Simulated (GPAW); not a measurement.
InCo3N:

```xyz
5
Lattice="3.8271 0.0000 0.0000 0.0000 3.8271 0.0000 0.0000 0.0000 3.8271" Properties=species:S:1:pos:R:3 pbc="T T T"
In    0.0000    0.0000    0.0000
Co    0.0000    1.9136    1.9136
Co    1.9136    0.0000    1.9136
Co    1.9136    1.9136    0.0000
N     1.9136    1.9136    1.9136
```

The cell comes from a database or a generator and needn't be the stable form of this composition.

Base run:

| Property | Result |
| --- | --- |
| Program | GPAW 26.7.0 |
| Functional | BLYP |
| Potentials or basis | PAW data sets generated in the run's folder for this functional |
| Cutoff | 800 eV |
| Basis | pw |
| k mesh | 5 × 5 × 5 |
| Occupations | fermi-dirac, width 0.05 eV |
| Spin | collinear spin, ferromagnetic start |
| Starting moments | [0.0, 2.0, 2.0, 2.0, 0.0] μB |

Its results: pressure 12.9 GPa; net moment 2.63 μB per cell; site moments In -0.02; Co +0.87; N +0.06 μB.

**Question.** After a change of settings the same cell gave: pressure -5.2 GPa; net moment 2.61 μB per cell; site moments In -0.03; Co +0.87; N +0.05 μB. Which change was it?
A. functional from BLYP to revPBE; potentials or basis from PAW data sets generated in the run's folder for this functional to the program's PAW data sets (release 1.2.1) made for this functional
B. functional from BLYP to PBEsol
C. functional from BLYP to RPBE; potentials or basis from PAW data sets generated in the run's folder for this functional to the program's PAW data sets (release 1.2.1) made for this functional
D. functional from BLYP to r2SCAN; potentials or basis from PAW data sets generated in the run's folder for this functional to GPAW PAW data sets (gpaw-data 1.2.1)

**Answer.** B.

PBEsol binds more tightly than BLYP, so the same cell stands under less pressure.

Runs at the PBE level aren't shown here.

Timing: 7 timed runs behind this (inputs of 5 atoms) took 23 s to 8.6 min of wall time each (median 3.7 min), on one thread of Arm Neoverse V2. Among them: PBEsol single point (2 runs), 23 to 47 s each; revPBE band structure, 3.7 min; RPBE band structure, 3.7 min; BLYP band structure, 4.4 min; r2SCAN band structure, 8.6 min. Each time covers all that its run computed. The hosts were shared with other jobs.
